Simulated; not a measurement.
Debugging a short molecular-dynamics run of BaB₆, space group Pm-3m (Python API).

Script `md_bab6.py`:
```python
# -*- coding: utf-8 -*-
import dft as az
from ase import Atoms
from ase.neighborlist import neighbor_list
import matplotlib.pyplot as plt
import numpy as np

vectors = np.array([
    [4.268, 0.0, 0.0],
    [0.0, 4.268, 0.0],
    [0.0, 0.0, 4.268],
])
cell = (
    az.Lattice.of(vectors)
    .atom("Ba", [0.0, 0.0, 0.0])
    .atom("B", [0.207, 0.5, 0.5])
    .atom("B", [0.5, 0.207, 0.5])
    .atom("B", [0.793, 0.5, 0.5])
    .atom("B", [0.5, 0.793, 0.5])
    .atom("B", [0.5, 0.5, 0.207])
    .atom("B", [0.5, 0.5, 0.793])
)

calc = (
    cell.calculation()
    .occupations("fermi_dirac", width=100 * az.meV)
    .functional(az.Functional.PBESOL)
    .kpoints(2, 2, 2)
    .basis(31 * az.Ry)
    .md("langevin", timestep=3.0, steps=10, temperature=2000, friction=0.02, initial_velocities="maxwell_boltzmann", seed=77, pressure=1.0)
)
steps = []


def follow(event):
    if event["event"] != "md_step":
        return
    row = event["data"]
    steps.append(row)
    print(f"t = {row['time_fs']:6.1f} fs  E_pot = {row['lagrangian_ev']:.4f} eV  E_kin = {row['e_kin_ev']:.4f} eV  T = {row['temperature_k']:7.1f} K")


result = calc.session().plan(threads=1).execute(on_event=follow)
rep = result.report

temperature = np.array([s["temperature_k"] for s in steps])
print(f"mean temperature of the second half {temperature[len(steps) // 2 :].mean():.1f} K")

symbols = [site.symbol for site in result.lattice.sites]
pairs = np.concatenate([neighbor_list("d", Atoms(symbols, positions=s["positions_ang"], cell=result.lattice.cell_ang, pbc=True), 4.5) for s in steps[len(steps) // 2 :]])
counts, edges = np.histogram(pairs, bins=np.arange(0.5, 4.51, 0.25))
for low, count in zip(edges, counts / (len(symbols) * len(steps[len(steps) // 2 :]))):
    print(f"{low:4.2f}-{low + 0.25:4.2f} A  {count:6.2f} neighbours an atom")

time = [s["time_fs"] for s in steps]
fig, ax = plt.subplots(figsize=(5, 3))
ax.plot(time, [s["lagrangian_ev"] - steps[0]["lagrangian_ev"] for s in steps], label="potential")
ax.plot(time, [s["e_kin_ev"] for s in steps], label="kinetic")
ax.set(xlabel="time (fs)", ylabel="energy (eV)")
ax.legend()
fig.tight_layout()
fig.savefig("md.png", dpi=100)

with open("trajectory.xyz", "w") as handle:
    for s in steps[::5]:
        handle.write(f"{len(s['positions_ang'])}\nt = {s['time_fs']} fs\n")
        for site, xyz in zip(result.lattice.sites, s["positions_ang"]):
            handle.write("{} {:.4f} {:.4f} {:.4f}\n".format(site.symbol, *xyz))
```

```console
$ python md_bab6.py
Traceback (most recent call last):
  File "md_bab6.py", line 43, in <module>
    result = calc.session().plan(threads=1).execute(on_event=follow)
             ~~~~~~~~~~~~^^
  ...
dft.RefusalError: invalid value for `md.pressure`: only applies to ensemble: npt_langevin — drop it or switch ensemble
```
(Library frames cut from the traceback.)

Why does it end like this?

The fault: pressure at fixed cell. The correction:

```diff
--- before
+++ after
@@ -29,3 +29,3 @@
     .basis(31 * az.Ry)
-    .md("langevin", timestep=3.0, steps=10, temperature=2000, friction=0.02, initial_velocities="maxwell_boltzmann", seed=77, pressure=1.0)
+    .md("langevin", timestep=3.0, steps=10, temperature=2000, friction=0.02, initial_velocities="maxwell_boltzmann", seed=77)
 )
```

With that change:

```console
$ python md_bab6.py
DeckWarning: md: disabling space-group detection — thermal motion breaks the input geometry's symmetry, so no spatial operation reduces the k-mesh or symmetrises the density; time reversal is kept, [...]
t =    0.0 fs  E_pot = -6780.5293 eV  E_kin = 1.5511 eV  T =  1714.3 K
t =    3.0 fs  E_pot = -6780.4670 eV  E_kin = 1.3522 eV  T =  1494.4 K
t =    6.0 fs  E_pot = -6780.1407 eV  E_kin = 1.1802 eV  T =  1304.4 K
t =    9.0 fs  E_pot = -6779.7457 eV  E_kin = 0.8310 eV  T =   918.5 K
t =   12.0 fs  E_pot = -6779.6562 eV  E_kin = 0.8469 eV  T =   935.9 K
t =   15.0 fs  E_pot = -6779.7540 eV  E_kin = 1.0399 eV  T =  1149.2 K
t =   18.0 fs  E_pot = -6779.7504 eV  E_kin = 1.1488 eV  T =  1269.7 K
t =   21.0 fs  E_pot = -6779.5661 eV  E_kin = 1.0458 eV  T =  1155.8 K
t =   24.0 fs  E_pot = -6779.4344 eV  E_kin = 0.9498 eV  T =  1049.8 K
t =   27.0 fs  E_pot = -6779.5224 eV  E_kin = 1.4133 eV  T =  1561.9 K
t =   30.0 fs  E_pot = -6779.5686 eV  E_kin = 1.2708 eV  T =  1404.4 K
mean temperature of the second half 1265.1 K
0.50-0.75 A    0.00 neighbours an atom
0.75-1.00 A    0.00 neighbours an atom
1.00-1.25 A    0.00 neighbours an atom
1.25-1.50 A    0.00 neighbours an atom
1.50-1.75 A    1.43 neighbours an atom
1.75-2.00 A    2.52 neighbours an atom
2.00-2.25 A    0.33 neighbours an atom
2.25-2.50 A    0.10 neighbours an atom
2.50-2.75 A    0.76 neighbours an atom
2.75-3.00 A    1.33 neighbours an atom
3.00-3.25 A    7.57 neighbours an atom
3.25-3.50 A    4.67 neighbours an atom
3.50-3.75 A    0.14 neighbours an atom
3.75-4.00 A    0.24 neighbours an atom
4.00-4.25 A    2.00 neighbours an atom
4.25-4.50 A   12.10 neighbours an atom
```
(Warnings from the package without file and line, shortened.)

`trajectory.xyz`, as written:
```text
7
t = 0.0 fs
Ba 0.0000 0.0000 0.0000
B 0.8835 2.1340 2.1340
B 2.1340 0.8835 2.1340
B 3.3845 2.1340 2.1340
B 2.1340 3.3845 2.1340
B 2.1340 2.1340 0.8835
B 2.1340 2.1340 3.3845
7
t = 15.0 fs
Ba 0.0004 0.0883 -0.0178
B 0.9058 2.1910 2.2291
B 2.2010 0.6715 1.9882
B 3.5448 2.0698 2.2436
B 2.2098 3.3175 2.0778
B 2.1826 1.9397 0.9244
B 2.1294 2.1763 3.5022
7
t = 30.0 fs
Ba -0.0407 0.1677 -0.0463
B 0.9333 2.0486 2.2972
B 2.1362 0.7880 2.0630
B 3.5036 1.9523 2.2018
B 2.2259 3.3010 2.2978
B 2.3909 2.1294 1.0053
B 2.2298 2.0999 3.5979
```

Caveats:
- Absolute energies stand on the zero of these potentials, so only differences at equal settings mean something. A total without «per atom» is that of the cell as typed.
- For a metal this mesh is far too coarse, so the numbers only illustrate the procedure.
- The structure is a deposited one; some such entries were measured under pressure or heat, so a shift against it needn't be the functional's error alone.
- A small cell, a coarse mesh and a very short run: it shows the set-up and gives no equilibrium averages.
- Wall time of the script: 9.9 s on 1 thread of Arm Neoverse V2, with other jobs on the host, peak memory 0.46 GiB.
